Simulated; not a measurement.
V$_{3}$Pt (Pm-3m): electronic heat capacity from the density of states

These are results of an electronic-structure code, DFT r2SCAN, scalar-relativistic, plane waves, PAW, not measurements.

Settings: cutoff 500 eV, Γ-centred mesh 12×12×12 on the computed 4-atom cell, Gaussian smearing of 0.10 eV; collinear spin from starting moments 0.73 0.73 0.73 0 μB.

Relaxed cell: Pm-3m, a = 3.822 Å, b = 3.822 Å, c = 3.822 Å, α = 90.00°, β = 90.00°, γ = 90.00°, 4 atoms in the primitive cell. Whether it is the stable form of this composition wasn't checked.

The density of states at the Fermi level is 4.897 states/eV in the cell of 4 atoms (1 formula unit; both spins, tetrahedra on a 18×18×18 mesh). The run ends with a moment of 2.29 μB a cell (largest on a site 0.66 μB), and the figure is for this state; a paramagnetic sample can have a quite different one. Another magnetic order, if the compound takes it, can change N(E_F) and the shape of the cell a good deal.

Question: What Sommerfeld coefficient does this give?

Answer: Per formula unit N(E_F) = 4.897 states/eV. γ = (π²/3) k_B² N(E_F) N_A = 2.357 mJ/(mol K²) per state/eV, so γ = 11.5 mJ/(mol K²), a mole of formula units. This is the bare band result: a measured γ of the same phase and magnetic order is as a rule larger by a factor 1 + λ from phonons and spin fluctuations. N(E_F) at one energy is sensitive to the mesh where the density of states has sharp peaks.

The state reached may not be the lowest one. Spin-orbit coupling is left out, which matters for the bands of heavy elements.

Only this magnetic start was tried.

Cost: 1 run of about 3.7 core-minutes, on Arm Neoverse V1 (shared hosts).